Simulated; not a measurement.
**AlHO$_{2}$: consecutive steps of a trajectory**

Theory: DFT PBE, scalar-relativistic, plane waves, PAW. Cutoff 420 eV, shifted (0.5, 0.5, 0.5 steps) 2×2×2 k-points, Fermi–Dirac smearing of 0.1 eV. The mesh is coarse. No spin polarisation.

16 atoms, starting at 1.04 times the perfect crystal's volume (space group Pnnm, the cell as given, not relaxed at this level); Langevin thermostat and barostat at 1200 K (friction 0.05 fs⁻¹), target pressure 2 GPa; 150 steps of 0.5 fs. The run is short and not equilibrated. The steps keep the starting cell's plane waves.

Positions in Å, velocities in 0.01 Å/fs, forces in eV/Å; dE is the potential energy from the first frame shown.

```xyz
16
Lattice="-4.2677 0.0000 2.9184 4.2677 0.0000 2.9184 0.0000 4.8263 -2.9184" Properties=species:S:1:pos:R:3:v100:R:3:forces:R:3 pbc="T T T" time_fs=25.00 dE_eV=0.0000 T_K=818
Al    2.0711    2.3005    1.4244   -0.1008    0.1528    0.6281    0.9993    0.8211   -0.3742
Al   -2.1801    2.3598    1.4618   -0.4309    0.2498    0.0952    1.3105    0.0110    0.3184
Al   -0.0513   -0.0133    0.0442   -0.7542    0.0772   -0.2554    0.4147   -0.1720   -0.4814
Al    0.0341   -0.0367    3.0537    0.3429    0.3082   -0.0081   -0.2750   -0.2603   -1.3066
H     2.1412   -0.0552    1.3914    0.8396   -1.9173   -2.2822    0.0428   -0.2457    0.0678
H    -2.0582   -0.2931    1.5288    3.9878   -1.1833   -4.2626   -0.5106    1.3485   -0.3817
H    -0.0719    2.4794   -0.1256   -1.5879   -6.7169   -1.6457   -0.7570    0.1522    0.6514
H     0.1201    2.3065    2.9795   -0.8080    0.4465   -2.6280    0.1451   -0.1542   -0.5743
O    -0.9638    0.7563    4.3690    1.5957   -0.6205    0.8849   -0.8271    0.3851   -0.0678
O    -1.1407    0.5676    1.4265    0.3111    0.2937   -1.3151    0.0470    0.6068    1.2791
O     1.0669    3.9929    1.4736   -0.5440    0.5561    0.5063    0.8281    0.1177    0.3605
O     1.2998    4.1476   -1.5340   -0.3804   -0.5454   -0.2221   -2.1682   -0.9165    0.3614
O    -1.0603    3.2094    2.9332    0.4353   -0.5880   -0.8111    0.7090   -2.8030   -0.1346
O    -1.0369    3.1983   -0.0555   -0.4009   -0.3005    1.0365    0.7437   -1.8430    0.1251
O     0.9268    1.6619    0.0265    0.5616    0.0168    0.3694    1.3826    0.7092   -0.6943
O     1.1408    1.5372    2.8812    1.0012    0.1393   -0.5738   -2.0847    2.2433    0.8508
16
Lattice="-4.2695 0.0000 2.9197 4.2695 0.0000 2.9197 0.0000 4.8283 -2.9197" Properties=species:S:1:pos:R:3:v100:R:3:forces:R:3 pbc="T T T" time_fs=25.50 dE_eV=0.0253 T_K=803
Al    2.0715    2.3024    1.4286   -0.0890    0.1852    0.8141    0.9847    0.8803   -0.3610
Al   -2.1832    2.3620    1.4630   -0.4495    0.2577    0.1364    1.2940    0.0419    0.2549
Al   -0.0550   -0.0129    0.0434   -0.7120    0.1003   -0.0833    0.5974   -0.2560   -0.5868
Al    0.0359   -0.0356    3.0549    0.3368    0.1487   -0.0422   -0.2059   -0.3894   -1.2253
H     2.1463   -0.0657    1.3846    0.8154   -2.3064   -0.6931   -0.0450   -0.2334    0.0967
H    -2.0357   -0.2945    1.5064    5.3331    0.7032   -4.9095   -0.5324    1.4612   -0.2359
H    -0.0792    2.4488   -0.1338   -1.2849   -5.8715   -1.5894   -0.6059    0.3521    0.7432
H     0.1193    2.3123    2.9678    0.4770    1.5012   -2.5588    0.1008   -0.1261   -0.5142
O    -0.9573    0.7538    4.3750    1.1500   -0.4850    0.7585   -0.9458    0.4341   -0.1560
O    -1.1399    0.5688    1.4207    0.1903    0.0915   -1.2398    0.0023    0.4867    1.3120
O     1.0645    3.9973    1.4766   -0.5990    0.5505    0.4341    0.8854    0.0471    0.2529
O     1.2981    4.1458   -1.5351   -0.5034   -0.8805    0.0287   -2.0762   -0.8305    0.3714
O    -1.0587    3.2072    2.9300    0.4017   -0.8592   -0.9831    0.7109   -2.8094   -0.0838
O    -1.0390    3.1974   -0.0504   -0.2606   -0.5730    1.0142    0.7035   -1.8985    0.0154
O     0.9298    1.6633    0.0282    0.4712    0.2572    0.3101    1.2849    0.6591   -0.7366
O     1.1462    1.5382    2.8795    0.9445    0.0002   -0.5733   -2.1526    2.1807    0.8531
16
Lattice="-4.2713 0.0000 2.9209 4.2713 0.0000 2.9209 0.0000 4.8304 -2.9209" Properties=species:S:1:pos:R:3:v100:R:3:forces:R:3 pbc="T T T" time_fs=26.00 dE_eV=0.0480 T_K=869
Al    2.0720    2.3045    1.4333   -0.0568    0.2961    0.8328    0.9715    0.9555   -0.3657
Al   -2.1861    2.3648    1.4643   -0.3449    0.4543    0.1498    1.2620    0.0718    0.1988
Al   -0.0583   -0.0126    0.0431   -0.5855    0.0137   -0.0573    0.8005   -0.3379   -0.7473
Al    0.0374   -0.0354    3.0561    0.2951   -0.0555   -0.0030   -0.1365   -0.5013   -1.0894
H     2.1499   -0.0792    1.3816    0.2446   -3.0512   -0.7223   -0.1031   -0.1838    0.1065
H    -2.0081   -0.2883    1.4821    6.0477    1.8499   -5.0502   -0.5106    1.5569   -0.0825
H    -0.0866    2.4201   -0.1411   -1.6130   -6.0019   -1.3076   -0.4519    0.5352    0.8205
H     0.1217    2.3215    2.9534    0.4493    1.7836   -3.6885    0.0413   -0.1256   -0.4393
O    -0.9517    0.7521    4.3812    1.2370   -0.3259    0.9678   -1.0522    0.4704   -0.2449
O    -1.1395    0.5698    1.4151    0.1703    0.2057   -1.2384   -0.0402    0.3668    1.3337
O     1.0621    4.0022    1.4790   -0.5467    0.7047    0.2674    0.8911   -0.0286    0.1517
O     1.2962    4.1429   -1.5364   -0.4871   -0.9814   -0.2946   -2.0129   -0.7556    0.3919
O    -1.0561    3.2052    2.9264    0.8174   -0.4748   -0.9602    0.7060   -2.8030   -0.0387
O    -1.0408    3.1961   -0.0459   -0.2737   -0.5182    0.7950    0.6472   -1.9322   -0.0811
O     0.9327    1.6657    0.0294    0.5285    0.3992    0.1747    1.1960    0.5895   -0.7661
O     1.1509    1.5396    2.8776    0.7387    0.2778   -0.6756   -2.2082    2.1219    0.8520
16
Lattice="-4.2733 0.0000 2.9223 4.2733 0.0000 2.9223 0.0000 4.8327 -2.9223" Properties=species:S:1:pos:R:3:v100:R:3:forces:R:3 pbc="T T T" time_fs=26.50 dE_eV=0.0655 T_K=851
Al    2.0728    2.3072    1.4380   -0.0273    0.3144    0.7635    0.9665    1.0550   -0.3707
Al   -2.1890    2.3678    1.4664   -0.3951    0.2890    0.4233    1.2200    0.1196    0.1373
Al   -0.0613   -0.0123    0.0428   -0.6059    0.1147   -0.0456    1.0147   -0.4330   -0.9251
Al    0.0386   -0.0358    3.0583    0.1600   -0.1082    0.3267   -0.0528   -0.6154   -0.9437
H     2.1535   -0.0946    1.3788    0.7478   -3.0768   -0.6696   -0.1679   -0.1194    0.1148
H    -1.9791   -0.2745    1.4574    5.9592    3.7235   -5.0729   -0.4686    1.5978    0.0696
H    -0.0940    2.3906   -0.1459   -1.2852   -6.1910   -0.5668   -0.2891    0.7212    0.8716
H     0.1252    2.3293    2.9378    0.9269    0.8864   -3.0897    0.0032   -0.1270   -0.3573
O    -0.9461    0.7512    4.3874    1.2057   -0.2041    0.7013   -1.1622    0.5032   -0.3279
O    -1.1393    0.5715    1.4099    0.1094    0.3618   -1.1193   -0.0694    0.2805    1.3406
O     1.0601    4.0071    1.4815   -0.4718    0.5163    0.4343    0.8510   -0.0943    0.0570
O     1.2930    4.1410   -1.5382   -1.0230   -0.5650   -0.1082   -1.9302   -0.6934    0.4173
O    -1.0523    3.2044    2.9228    0.8852   -0.4667   -1.0028    0.6642   -2.7979   -0.0022
O    -1.0421    3.1947   -0.0422   -0.0759   -0.6625    0.6706    0.5732   -1.9558   -0.1518
O     0.9360    1.6689    0.0301    0.5872    0.5742    0.0754    1.1066    0.5048   -0.7827
O     1.1545    1.5418    2.8756    0.4897    0.3403   -0.6798   -2.2592    2.0539    0.8532
16
Lattice="-4.2754 0.0000 2.9237 4.2754 0.0000 2.9237 0.0000 4.8349 -2.9237" Properties=species:S:1:pos:R:3:v100:R:3:forces:R:3 pbc="T T T" time_fs=27.00 dE_eV=0.0847 T_K=916
Al    2.0734    2.3098    1.4428   -0.1084    0.3103    0.8703    0.9567    1.1757   -0.3747
Al   -2.1921    2.3704    1.4691   -0.4144    0.2923    0.3852    1.1726    0.1830    0.0680
Al   -0.0649   -0.0117    0.0425   -0.7960    0.1273   -0.1120    1.2433   -0.5400   -1.0832
Al    0.0393   -0.0366    3.0614    0.0961   -0.1819    0.3534    0.0538   -0.7417   -0.8175
H     2.1576   -0.1086    1.3779    0.4860   -2.4817    0.0724   -0.2709   -0.0799    0.1161
H    -1.9518   -0.2553    1.4324    5.3322    3.9901   -5.1455   -0.4488    1.5599    0.2268
H    -0.1020    2.3603   -0.1497   -1.8688   -6.3601   -0.8951   -0.1209    0.9146    0.9104
H     0.1273    2.3358    2.9252   -0.1570    1.2641   -2.4758   -0.0292   -0.1116   -0.2966
O    -0.9405    0.7505    4.3928    1.1890   -0.2004    0.6218   -1.2761    0.5334   -0.3908
O    -1.1398    0.5743    1.4053   -0.0762    0.6516   -1.0124   -0.0568    0.2479    1.3241
O     1.0587    4.0116    1.4857   -0.2708    0.5108    0.9963    0.7703   -0.1373   -0.0463
O     1.2884    4.1403   -1.5383   -1.0592   -0.4892    0.3557   -1.7992   -0.6233    0.4401
O    -1.0485    3.2032    2.9194    0.8373   -0.5839   -0.9375    0.6172   -2.7873    0.0414
O    -1.0432    3.1927   -0.0390   -0.1677   -0.7107    0.6452    0.4874   -1.9653   -0.2048
O     0.9390    1.6727    0.0305    0.4593    0.6303    0.1100    1.0184    0.4040   -0.7967
O     1.1581    1.5444    2.8730    0.7482    0.3961   -0.9069   -2.3179    1.9679    0.8837
16
Lattice="-4.2773 0.0000 2.9250 4.2773 0.0000 2.9250 0.0000 4.8371 -2.9250" Properties=species:S:1:pos:R:3:v100:R:3:forces:R:3 pbc="T T T" time_fs=27.50 dE_eV=0.1145 T_K=914
Al    2.0738    2.3121    1.4477   -0.1348    0.2022    0.8393    0.9548    1.2995   -0.3994
Al   -2.1953    2.3727    1.4725   -0.4662    0.2043    0.6764    1.1357    0.2359    0.0082
Al   -0.0687   -0.0105    0.0421   -0.7309    0.3374   -0.0546    1.4600   -0.6479   -1.2124
Al    0.0396   -0.0377    3.0649    0.0153   -0.2723    0.4659    0.1484   -0.8578   -0.7051
H     2.1588   -0.1206    1.3807   -0.4192   -2.3164    0.7675   -0.3560   -0.0525    0.1043
H    -1.9284   -0.2363    1.4079    4.3658    3.6276   -4.8953   -0.4846    1.4577    0.3792
H    -0.1130    2.3300   -0.1523   -2.4615   -6.1075   -0.1255    0.0436    1.1196    0.9342
H     0.1298    2.3404    2.9168    1.1591    0.1674   -1.4207   -0.0570   -0.0887   -0.2626
O    -0.9354    0.7503    4.3983    1.0091    0.0012    0.7925   -1.3746    0.5567   -0.4521
O    -1.1411    0.5774    1.4014   -0.2602    0.4996   -0.7736    0.0250    0.2767    1.2922
O     1.0584    4.0159    1.4907   -0.0591    0.4828    0.7207    0.6758   -0.1680   -0.1456
O     1.2834    4.1391   -1.5368   -1.1561   -0.7485    0.5258   -1.6802   -0.5470    0.4614
O    -1.0438    3.2017    2.9167    1.2209   -0.6125   -0.6687    0.5632   -2.7662    0.0871
O    -1.0447    3.1902   -0.0358   -0.2175   -0.8892    0.6122    0.4083   -1.9666   -0.2401
O     0.9421    1.6772    0.0306    0.5976    0.8548   -0.1125    0.9359    0.2861   -0.7975
O     1.1625    1.5473    2.8697    0.7885    0.4786   -0.9322   -2.3983    1.8622    0.9482
16
Lattice="-4.2793 0.0000 2.9264 4.2793 0.0000 2.9264 0.0000 4.8394 -2.9264" Properties=species:S:1:pos:R:3:v100:R:3:forces:R:3 pbc="T T T" time_fs=28.00 dE_eV=0.1510 T_K=1039
Al    2.0745    2.3141    1.4527    0.0553    0.1457    0.8958    0.9726    1.4292   -0.4634
Al   -2.1986    2.3753    1.4768   -0.4579    0.3837    0.7765    1.1181    0.2815   -0.0233
Al   -0.0727   -0.0087    0.0417   -0.8581    0.4095   -0.1177    1.6564   -0.7684   -1.3402
Al    0.0391   -0.0387    3.0684   -0.1829   -0.1307    0.3722    0.2224   -0.9703   -0.5965
H     2.1535   -0.1306    1.3849   -2.1275   -1.6512    0.6706   -0.3818   -0.0309    0.0853
H    -1.9088   -0.2165    1.3849    3.8164    4.3214   -4.5249   -0.5745    1.2777    0.5084
H    -0.1279    2.3014   -0.1510   -3.4578   -5.7322    0.6592    0.1953    1.3393    0.9263
H     0.1380    2.3435    2.9106    2.0639    0.6292   -1.5883   -0.0698   -0.0921   -0.2442
O    -0.9304    0.7504    4.4039    1.1744   -0.1315    0.6254   -1.4706    0.5900   -0.5110
O    -1.1421    0.5799    1.3978    0.0651    0.4022   -0.9273    0.1513    0.3883    1.2756
O     1.0589    4.0205    1.4947    0.0889    0.5914    0.5788    0.5852   -0.1888   -0.2234
O     1.2776    4.1367   -1.5352   -1.4091   -0.9755    0.3902   -1.5992   -0.4658    0.4825
O    -1.0379    3.2006    2.9146    1.3561   -0.4373   -0.7224    0.4786   -2.7295    0.1284
O    -1.0463    3.1869   -0.0325   -0.2314   -1.0341    0.7229    0.3324   -1.9674   -0.2576
O     0.9452    1.6826    0.0301    0.4522    1.0130   -0.0691    0.8721    0.1483   -0.7731
O     1.1669    1.5507    2.8664    0.7773    0.5984   -0.9360   -2.4885    1.7587    1.0261
```

Task: What is the next frame? The thermostat's random kicks make it one of many possible.

Result:
```xyz
16
Lattice="-4.2813 0.0000 2.9277 4.2813 0.0000 2.9277 0.0000 4.8416 -2.9277" Properties=species:S:1:pos:R:3:v100:R:3:forces:R:3 pbc="T T T" time_fs=28.50 dE_eV=0.1924 T_K=1066
Al    2.0758    2.3160    1.4576    0.0740    0.1924    0.8005    0.9925    1.5532   -0.5438
Al   -2.2016    2.3786    1.4811   -0.3392    0.5222    0.6664    1.1022    0.3137   -0.0429
Al   -0.0767   -0.0069    0.0413   -0.7185    0.2919   -0.0459    1.8413   -0.8839   -1.4708
Al    0.0388   -0.0393    3.0721    0.0405   -0.0797    0.5335    0.2874   -1.0789   -0.4974
H     2.1440   -0.1395    1.3872   -2.0537   -1.8722   -0.0058   -0.3682   -0.0077    0.0731
H    -1.8920   -0.1937    1.3635    3.2176    4.7614   -4.2577   -0.7182    1.0125    0.6167
H    -0.1449    2.2738   -0.1469   -3.2720   -5.6642    0.9998    0.3373    1.5604    0.8971
H     0.1472    2.3473    2.9051    1.6076    0.4775   -1.1538   -0.0865   -0.1017   -0.2314
O    -0.9255    0.7500    4.4086    0.9773   -0.1639    0.4187   -1.5694    0.6352   -0.5553
O    -1.1421    0.5824    1.3946    0.1719    0.4747   -0.6103    0.3128    0.5786    1.2710
O     1.0599    4.0249    1.4986    0.0883    0.4614    0.7122    0.5051   -0.1957   -0.2958
O     1.2709    4.1334   -1.5338   -1.5015   -1.1004    0.4679   -1.5405   -0.3831    0.5015
O    -1.0306    3.2001    2.9128    1.7546   -0.3553   -0.5038    0.3737   -2.6963    0.1659
O    -1.0483    3.1824   -0.0286   -0.3824   -1.3563    0.8440    0.2632   -1.9582   -0.2665
O     0.9479    1.6885    0.0294    0.4738    1.0379   -0.2165    0.8291    0.0068   -0.7356
O     1.1705    1.5549    2.8625    0.4211    0.8020   -1.1220   -2.5618    1.6455    1.1142
```

Wall time of the runs with 16 atoms in the input: PBE single point, 0.63 s; PBE dynamics run, 65 s. They ran on 4 threads (processor not recorded). Launch command: `dft run input.yaml --threads 4 --pin off --max-ram 5120MiB --backend cpu --events-out ev --progress --plain --runs-dir out`. The times give a sense of scale, and aren't a controlled comparison. The program was a development build.
